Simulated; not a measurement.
This session for a charge-density difference against the sublattices of SrZn2Sb2, space group P-3m1 with the program through its Python package holds a mistake.

Run as a notebook:

```python
import dft as az
import numpy as np

vectors0 = np.array([
    [4.5, 0.0, 0.0],
    [-2.25, 3.89711432, 0.0],
    [0.0, 0.0, 7.716],
])
sites = [
    ("Sr", (0.0, 0.0, 0.0)),
    ("Zn", (1.0, 0.59807621, 0.8695676)),
    ("Zn", (0.25, 0.29903811, 0.8464324)),
    ("Sb", (1.0, 0.59807621, 0.0740608)),
    ("Sb", (0.25, 0.29903811, 0.6419392)),
]


def make_crystal(cell):
    crystal = az.Crystal(lattice=az.Lattice.of(cell))
    for symbol, position in sites:
        crystal = crystal.atom(symbol, position)
    return crystal

# one cutoff and one grid for all runs, so that the fields can be subtracted
def solve(crystal):
    return (
        crystal.calculation()
        .occupations("cold", width=0.1)
        .functional(az.Functional.PBESOL)
        .scf(max_iterations=55)
        .basis(460, grid_basis="typed")
        .kpoints(5, 5, 3)
        .density()
        .run(threads=1)
    )
```

```python
whole = solve(make_crystal(vectors0))
difference = whole.density().channels[0].density_e_per_ang3.copy()
binding = whole.report["free_energy_ev"]
for element in ["Sr", "Zn", "Sb"]:
    part = az.Crystal(lattice=az.Lattice.of(vectors0))
    for symbol, position in sites:
        if symbol == element:
            part = part.atom(symbol, position)
    alone = solve(part)
    difference -= alone.density().channels[0].density_e_per_ang3
    binding -= alone.report["free_energy_ev"]
    print(f"{element} sublattice: {alone.report['n_electrons']:g} electrons, {alone.report['n_iterations']} iterations")
```

    Sr sublattice: 10 electrons, 7 iterations
    Zn sublattice: 24 electrons, 7 iterations
    Sb sublattice: 30 electrons, 8 iterations

```python
voxel = abs(np.linalg.det(vectors0)) / difference.size
print(f"energy of the crystal less its unpolarised sublattices: {binding / len(sites):.4f} eV/atom")
print(f"net charge of the difference {difference.sum() * voxel:.5f} e, charge moved {0.5 * np.abs(difference).sum() * voxel:.3f} e")
print(f"extremes {difference.min():.4f} and {difference.max():.4f} e/A^3")
for (symbol, position) in sites:
    index = tuple(int(round(p * n)) % n for p, n in zip(position, difference.shape))
    print(f"  change of the pseudo-density at the grid point nearest {symbol}: {difference[index]:+.4f} e/A^3")
profile = difference.mean(axis=(0, 1))
print("planar mean along the third vector:", np.round(profile[:: max(len(profile) // 12, 1)], 4))
```

    energy of the crystal less its unpolarised sublattices: 9.0493 eV/atom
    net charge of the difference -0.00000 e, charge moved 1.519 e
    extremes -0.3513 and 0.4179 e/A^3
      change of the pseudo-density at the grid point nearest Sr: -0.0768 e/A^3
      change of the pseudo-density at the grid point nearest Zn: +0.0419 e/A^3
      change of the pseudo-density at the grid point nearest Zn: -0.1303 e/A^3
      change of the pseudo-density at the grid point nearest Sb: +0.1494 e/A^3
      change of the pseudo-density at the grid point nearest Sb: +0.1883 e/A^3
    planar mean along the third vector: [ 0.0102  0.0092 -0.0005 -0.0018 -0.0049 -0.0031  0.0005  0.0052 -0.0077
      0.0037  0.0262 -0.0235 -0.0215  0.0231]

The session ran to its end, but the result can't be trusted. Why?

The fault: Cartesian positions are read as fractions. The change:

```diff
--- before
+++ after
@@
     ("Sr", (0.0, 0.0, 0.0)),
-    ("Zn", (1.0, 0.59807621, 0.8695676)),
-    ("Zn", (0.25, 0.29903811, 0.8464324)),
-    ("Sb", (1.0, 0.59807621, 0.0740608)),
-    ("Sb", (0.25, 0.29903811, 0.6419392)),
+    ("Zn", (1 / 3, 2 / 3, 0.6311)),
+    ("Zn", (2 / 3, 1 / 3, 0.3689)),
+    ("Sb", (1 / 3, 2 / 3, 0.2688)),
+    ("Sb", (2 / 3, 1 / 3, 0.7312)),
 ]
```

Run as a notebook:

In [1]:
```python
import dft as az
import numpy as np

vectors0 = np.array([
    [4.5, 0.0, 0.0],
    [-2.25, 3.89711432, 0.0],
    [0.0, 0.0, 7.716],
])
sites = [
    ("Sr", (0.0, 0.0, 0.0)),
    ("Zn", (1 / 3, 2 / 3, 0.6311)),
    ("Zn", (2 / 3, 1 / 3, 0.3689)),
    ("Sb", (1 / 3, 2 / 3, 0.2688)),
    ("Sb", (2 / 3, 1 / 3, 0.7312)),
]


def make_crystal(cell):
    crystal = az.Crystal(lattice=az.Lattice.of(cell))
    for symbol, position in sites:
        crystal = crystal.atom(symbol, position)
    return crystal

# one cutoff and one grid for all runs, so that the fields can be subtracted
def solve(crystal):
    return (
        crystal.calculation()
        .occupations("cold", width=0.1)
        .functional(az.Functional.PBESOL)
        .scf(max_iterations=55)
        .basis(460, grid_basis="typed")
        .kpoints(5, 5, 3)
        .density()
        .run(threads=1)
    )
```

In [2]:
```python
whole = solve(make_crystal(vectors0))
difference = whole.density().channels[0].density_e_per_ang3.copy()
binding = whole.report["free_energy_ev"]
for element in ["Sr", "Zn", "Sb"]:
    part = az.Crystal(lattice=az.Lattice.of(vectors0))
    for symbol, position in sites:
        if symbol == element:
            part = part.atom(symbol, position)
    alone = solve(part)
    difference -= alone.density().channels[0].density_e_per_ang3
    binding -= alone.report["free_energy_ev"]
    print(f"{element} sublattice: {alone.report['n_electrons']:g} electrons, {alone.report['n_iterations']} iterations")
```
```text
Sr sublattice: 10 electrons, 7 iterations
Zn sublattice: 24 electrons, 7 iterations
Sb sublattice: 30 electrons, 7 iterations
```

In [3]:
```python
voxel = abs(np.linalg.det(vectors0)) / difference.size
print(f"energy of the crystal less its unpolarised sublattices: {binding / len(sites):.4f} eV/atom")
print(f"net charge of the difference {difference.sum() * voxel:.5f} e, charge moved {0.5 * np.abs(difference).sum() * voxel:.3f} e")
print(f"extremes {difference.min():.4f} and {difference.max():.4f} e/A^3")
for (symbol, position) in sites:
    index = tuple(int(round(p * n)) % n for p, n in zip(position, difference.shape))
    print(f"  change of the pseudo-density at the grid point nearest {symbol}: {difference[index]:+.4f} e/A^3")
profile = difference.mean(axis=(0, 1))
print("planar mean along the third vector:", np.round(profile[:: max(len(profile) // 12, 1)], 4))
```
```text
energy of the crystal less its unpolarised sublattices: -2.1455 eV/atom
net charge of the difference -0.00000 e, charge moved 1.202 e
extremes -0.0633 and 0.1091 e/A^3
  change of the pseudo-density at the grid point nearest Sr: -0.0524 e/A^3
  change of the pseudo-density at the grid point nearest Zn: +0.0037 e/A^3
  change of the pseudo-density at the grid point nearest Zn: +0.0037 e/A^3
  change of the pseudo-density at the grid point nearest Sb: +0.1091 e/A^3
  change of the pseudo-density at the grid point nearest Sb: +0.1091 e/A^3
planar mean along the third vector: [-0.0187 -0.006   0.0088  0.0095  0.0079  0.0001 -0.0087 -0.01   -0.0034
  0.0022  0.0111  0.0097  0.0025 -0.0143]
```

What to keep in mind:
- Grid values close to the nuclei reflect the PAW or pseudopotential construction, not the all-electron fields.
- The structure is a deposited one; some such entries were measured under pressure or heat, so a shift against it needn't be the functional's error alone.
- Charge moved counts every rearrangement, bonding and polarisation too, and is no transfer between atoms; the bare sublattices are artificial references. Values near the nuclei depend on the potentials.
- Run time: 18 s on 1 thread of Arm Neoverse N1 (shared host), peak memory 0.46 GiB.

(Lines on the test bed's own set-up are left out of the output.)
